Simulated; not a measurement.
ZrSnTe

Level of theory: DFT, PBE with spin–orbit coupling, two-component spinors; plane waves to 420 eV with PAW datasets, 8×8×4 k-mesh, Gaussian smearing of 0.05 eV; PAW files: the program's generated set soft_2.

```
Sn Te Zr
1.0
     4.10451    0.00000    0.00000
     0.00000    4.10451    0.00000
     0.00000    0.00000    8.79931
Sn Te Zr
2 2 2
Direct
  0.00000 0.00000 0.00000
  0.50000 0.50000 0.00000
  0.50000 0.00000 0.61916
  0.00000 0.50000 0.38084
  0.50000 0.00000 0.26395
  0.00000 0.50000 0.73605
```

The chain of runs began from a structure of the Materials Project database, expanded in volume; all values here are this work's own. Such entries can be computed or ordered models and not known phases.

The run above is the reference. The same cell was run again with other input settings; several of them aren't fit for production, so the rows show the settings' effect and aren't properties of the material.

```tsv
keys changed	outcome	ΔE (meV/atom)	P (GPa)	gap on the mesh (eV)	cell moment (μB)	largest force component (eV/Å)	SCF iterations	rough core-seconds	new warnings
none (reference)	converged	0.0	0.0	metal	0.00 (no moment typed)	0.004	–	–	–
scf.mixing.preconditioner: "local_kerker"	converged	0.0	0.0	metal	0.00 (no moment typed)	0.004	9	200	–
```

ΔE is the energy with the smearing extrapolated to zero. It is left out where the change alters the Hamiltonian or the spin treatment. The varied runs start from atomic densities (corrected by the program's trained start where that serves), with the default search for lower states unless a row changes it.

(1) What happens with these changes: scf.occupations.method: "gaussian" → "fermi_dirac"; scf.occupations.width: 0.05 → 0.001; basis.xc_grid: 3?

(2) What happens with these changes: hamiltonian.hubbard: {"sites": [{"species": "Zr", "l": "d", "u_eff": 4.0}], "double_counting": "fll"}; hamiltonian.xc: "pbe" → "lda"?

Answers:

(1) outcome converged, ΔE (meV/atom) 0.1, P (GPa) 0.0, gap on the mesh (eV) metal, cell moment (μB) 0.00 (no moment typed), largest force component (eV/Å) 0.016, SCF iterations 10, rough core-seconds 120.

(2) outcome converged, P (GPa) -2.8, gap on the mesh (eV) metal, cell moment (μB) 0.00 (no moment typed), largest force component (eV/Å) 0.193, SCF iterations 11, rough core-seconds 400, new warnings filled band counts differ across k points.

Changing scf.mixing.preconditioner only steers the path to self-consistency, so the energy stays within 0.5 meV/atom.

2 further runs (cut off, refused for memory, with changed atoms or starts, or in doubt) are left out.

Hardware used for the timed run behind this: 4 threads of Arm Neoverse V2. The host was shared, and the program was a development build.
